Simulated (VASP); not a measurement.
Runs of VASP 6.6.1 on YN. The structure is cubic, space group Fm-3m (No. 225). Conventional cell: a = 4.877 Å, b = 4.877 Å, c = 4.877 Å, α = 90.00°, β = 90.00°, γ = 90.00°. Y (site symmetry m-3m) is surrounded by 6 N at 2.44 Å. N (site symmetry m-3m) has 6 Y at 2.44 Å as nearest neighbours. 

| task | level | potentials or basis | spin | cell | k mesh | cutoff (eV) | smearing | optimiser | gap on the mesh (eV) | pressure (GPa) |
| --- | --- | --- | --- | --- | --- | --- | --- | --- | --- | --- |
| single point | PBE | VASP PAW PBE potentials, release 54 (Y_sv, N) | off | as given | 9 × 9 × 9 | 520 | gaussian 0.1 eV | - | 0.24 | (a) |
| relaxation of cell and atoms | vdW-DF-cx | VASP PAW PBE potentials, release 64 (Y_sv, N_s) | off | relaxed | 9 × 9 × 9 | 480 | gaussian 0.01 eV | BFGSLineSearch | 0.19 | -0.2 |
| density of states | PW91 | VASP PAW PBE potentials, release 64 (Y_sv, N) | off | as given | 9 × 9 × 9 | 520 | gaussian 0.05 eV | - | 0.24 | 2.7 |
| density of states | PBEsol+D3 | VASP PAW PBE potentials, release 64 (Y_sv, N) | SOC, no magnetisation | atoms moved at random, drawn with an rms of 0.05 Å | 7 × 7 × 7 | 520 | tetrahedron | - | - | -4.8 |

Problem. Fill in the values left out.

Solution. (a) 2.8.

Caveats: an odd mesh through Γ misses points on the zone boundary, where band edges often lie (some runs); the PAW data sets were made with another functional, which shifts forces and pressure a little (some runs).

A k mesh can miss the band edges, and rows without SOC leave out spin-orbit coupling on Y.

Run times: 4 timed runs behind this (inputs of 2 atoms) took 8.4 s to 7 min of wall time each, on one MPI rank of Intel Xeon 6975P-C (Granite Rapids). Among them: PBE single point, 8.4 s; vdW-DF-cx cell relaxation, 93 s. This isn't a like-for-like benchmark. The hosts were shared, so the times are rough.
